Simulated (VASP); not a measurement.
# GaN: how does this run end? (band structure)

GaN, F-43m (no. 216), 2 atoms in the cell. PBE, spin-orbit coupling; PAW potentials Ga_d, N (PBE set).

INCAR:
```
GGA      = PE             # functional
LSORBIT  = True           # spin-orbit coupling
MAGMOM   = 0 0 0 0 0 0    # initial moments
LORBIT   = 11             # projections on sites
ISMEAR   = 0              # smearing method
SIGMA    = 0.03           # smearing width, eV
LWAVE    = False          # write WAVECAR
LCHARG   = False          # write CHGCAR
NBANDS   = 42             # bands
PREC     = Accurate       # precision mode
LASPH    = True           # aspherical terms in the spheres
LREAL    = False          # projectors in reciprocal space
ALGO     = Normal         # electronic algorithm
EDIFF    = 1E-6           # SCF threshold, eV
NELM     = 81             # most SCF steps
GGA_COMPAT= False        
ENCUT    = 460            # plane-wave cutoff, eV
EFERMI   = MIDGAP        
```

KPOINTS:
```
Automatic mesh
0
Gamma
  7 7 7
  0 0 0
```

KPOINTS_OPT:
```
path GXWKGLUWLK,UX
12
line-mode
reciprocal
 0.0000000000  0.0000000000  0.0000000000  G
 0.5000000000  0.0000000000  0.5000000000  X

 0.5000000000  0.0000000000  0.5000000000  X
 0.5000000000  0.2500000000  0.7500000000  W

 0.5000000000  0.2500000000  0.7500000000  W
 0.3750000000  0.3750000000  0.7500000000  K

 0.3750000000  0.3750000000  0.7500000000  K
 0.0000000000  0.0000000000  0.0000000000  G

 0.0000000000  0.0000000000  0.0000000000  G
 0.5000000000  0.5000000000  0.5000000000  L

 0.5000000000  0.5000000000  0.5000000000  L
 0.6250000000  0.2500000000  0.6250000000  U

 0.6250000000  0.2500000000  0.6250000000  U
 0.5000000000  0.2500000000  0.7500000000  W

 0.5000000000  0.2500000000  0.7500000000  W
 0.5000000000  0.5000000000  0.5000000000  L

 0.5000000000  0.5000000000  0.5000000000  L
 0.3750000000  0.3750000000  0.7500000000  K

 0.6250000000  0.2500000000  0.6250000000  U
 0.5000000000  0.0000000000  0.5000000000  X
```

POSCAR:
```
GaN
1.0
    0.0000000000      2.2535006075      2.2535006075
    2.2535006075      0.0000000000      2.2535006075
    2.2535006075      2.2535006075      0.0000000000
Ga N
1 1
Direct
    0.0000000000      0.0000000000      0.0000000000
    0.2500000000      0.2500000000      0.2500000000
```

Commands:
```
cat potpaw_PBE.64/Ga_d/POTCAR potpaw_PBE.64/N/POTCAR > POTCAR
mpirun -np 1 vasp_std > vasp.out
```

## Answer

VASP stops with «ERROR: Noncollinear calculations require that VASP is compiled without the flag -DNGXhalf and-DNGZhalf. You probably tried to run a noncollinear calculation (LNONCOLLINEAR=T) with the executable vasp_std. Use vasp_ncl instead!».

Cause: spin-orbit coupling in the collinear program. Spin-orbit coupling mixes the two spins, which only vasp_ncl can describe.

Changes that mend it:
```
- vasp_std
+ vasp_ncl
```

The faulty run was also given a lower NELM, to keep it short.
